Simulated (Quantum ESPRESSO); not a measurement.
**InRh: equation of state with LDA**

InRh:

```
CELL_PARAMETERS angstrom
3.19600 0.00000 0.00000
0.00000 3.19600 0.00000
0.00000 0.00000 3.19600
ATOMIC_POSITIONS crystal
In 0.50000 0.50000 0.50000
Rh 0.00000 0.00000 0.00000
```

```
Program             : Quantum ESPRESSO 7.5
Task                : equation of state
Functional          : LDA
Potentials or basis : GBRV 1.5 LDA
Cutoff              : 762 eV
Density cutoff      : 6095 eV
k mesh              : 8 × 8 × 8
Occupations         : fermi-dirac, width 0.05 eV
Spin                : no spin polarisation
```

```yaml
Equilibrium_volume: 15.75 Å³/atom
Bulk_modulus: 191 GPa
Pressure_derivative_of_the_bulk_modulus: 5.3
```

Energy against volume, from the lowest point:
| volume (Å³/atom) | energy (meV/atom) |
| --- | --- |
| 15.343 | 6.44 |
| 15.670 | 0.00 |
| 15.996 | 1.87 |
| 16.323 | 11.08 |
| 16.649 | 26.72 |
| 16.976 | 47.97 |
| 17.302 | 74.17 |

All runs of the series together: 63 s on 2 threads of Intel(R) Xeon(R) 6975P-C (Granite Rapids), with other jobs on the host.

LDA usually gives volumes a few per cent too small. Zero-point motion and thermal expansion aren't in these numbers.
